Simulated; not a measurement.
Working through a charge-density difference against the sublattices of LiBe, space group P2_1/m

With the program's Python interface.

At the Python prompt:
```pycon
>>> import warnings
>>> import dft as az
>>> import numpy as np
>>> SIGMA = 0.1
>>> TOLERANCE = 1e-09
>>> CUTOFF_EV = 460
>>> KMESH = (10, 6, 4)
>>> VECTORS = np.array([
...     [2.295986, 0.0, 0.0],
...     [0.0, 3.612773, 0.0],
...     [-0.401743, 0.0, 5.513526],
... ])
>>> SITES = [
...     ("Li", (0.736848, 0.25, 0.154858)),
...     ("Li", (0.263152, 0.75, 0.845142)),
...     ("Be", (0.756418, 0.25, 0.576172)),
...     ("Be", (0.243582, 0.75, 0.423828)),
... ]
>>> def crystal_on(cell):
...     crystal = az.Crystal(lattice=az.Lattice.of(cell))
...     for symbol, position in SITES:
...         crystal = crystal.atom(symbol, position)
...     return crystal
...
>>> warnings.simplefilter("ignore", az.DeckWarning)
>>> def solve(crystal):
...     return (
...         crystal.calculation()
...         .functional(az.Functional.PBE)
...         .occupations(az.OccupationsMethod.FERMI_DIRAC, width=SIGMA)
...         .scf(tolerance=TOLERANCE)
...         .basis(CUTOFF_EV, grid_basis="typed")
...         .kpoints(*KMESH)
...         .density()
...         .run(threads=1)
...     )
...
>>> whole = solve(crystal_on(VECTORS))
>>> difference = whole.density().channels[0].density_e_per_ang3.copy()
>>> binding = whole.report["free_energy_ev"]
>>> for element in ["Li", "Be"]:
...     part = az.Crystal(lattice=az.Lattice.of(VECTORS))
...     for symbol, position in SITES:
...         if symbol == element:
...             part = part.atom(symbol, position)
...     alone = solve(part)
...     difference -= alone.density().channels[0].density_e_per_ang3
...     binding -= alone.report["free_energy_ev"]
...     print(f"{element} sublattice: {alone.report['n_electrons']:g} electrons, {alone.report['n_iterations']} iterations")
...
Li sublattice: 6 electrons, 7 iterations
Be sublattice: 4 electrons, 6 iterations
>>> voxel = abs(np.linalg.det(VECTORS)) / difference.size
>>> print(f"energy of the crystal less its unpolarised sublattices: {binding / len(SITES):.4f} eV/atom")
energy of the crystal less its unpolarised sublattices: -0.6015 eV/atom
>>> print(f"net charge of the difference {difference.sum() * voxel:.5f} e, charge rearranged {0.5 * np.abs(difference).sum() * voxel:.3f} e")
net charge of the difference -0.00000 e, charge rearranged 0.334 e
>>> print(f"extremes {difference.min():.4f} and {difference.max():.4f} e/A^3")
extremes -0.0543 and 0.0428 e/A^3
>>> for (symbol, position) in SITES:
...     index = tuple(int(round(p * n)) % n for p, n in zip(position, difference.shape))
...     print(f"  change of the pseudo-density at the grid point nearest {symbol}: {difference[index]:+.4f} e/A^3")
...
  change of the pseudo-density at the grid point nearest Li: +0.0008 e/A^3
  change of the pseudo-density at the grid point nearest Li: +0.0008 e/A^3
  change of the pseudo-density at the grid point nearest Be: -0.0186 e/A^3
  change of the pseudo-density at the grid point nearest Be: -0.0186 e/A^3
>>> profile = difference.mean(axis=(0, 1))
>>> print("planar mean along the third vector:", np.round(profile[:: max(len(profile) // 12, 1)], 4))
planar mean along the third vector: [-0.0194 -0.0126 -0.0006  0.0121  0.0192  0.0056 -0.0115 -0.0135 -0.0015
  0.0169  0.0165  0.0025 -0.008  -0.0186]
```

Notes:
- For a metal this k-point mesh is coarse: on a finer one energies can move by several to tens of meV an atom and pressures by half a GPa or more, differences at one mesh by less.
- Densities and potentials on the grid are those of the valence electrons, and inside the cores they hang on the potentials used.
- This cell is a computed structure, which may not be the phase found in nature.
- Charge moved counts every rearrangement, bonding and polarisation too, and is no transfer between atoms; the bare sublattices are artificial references. Values near the nuclei depend on the potentials.
- It ran for 6 s on 1 thread of Arm Neoverse V1 (shared host), peak memory 0.38 GiB.
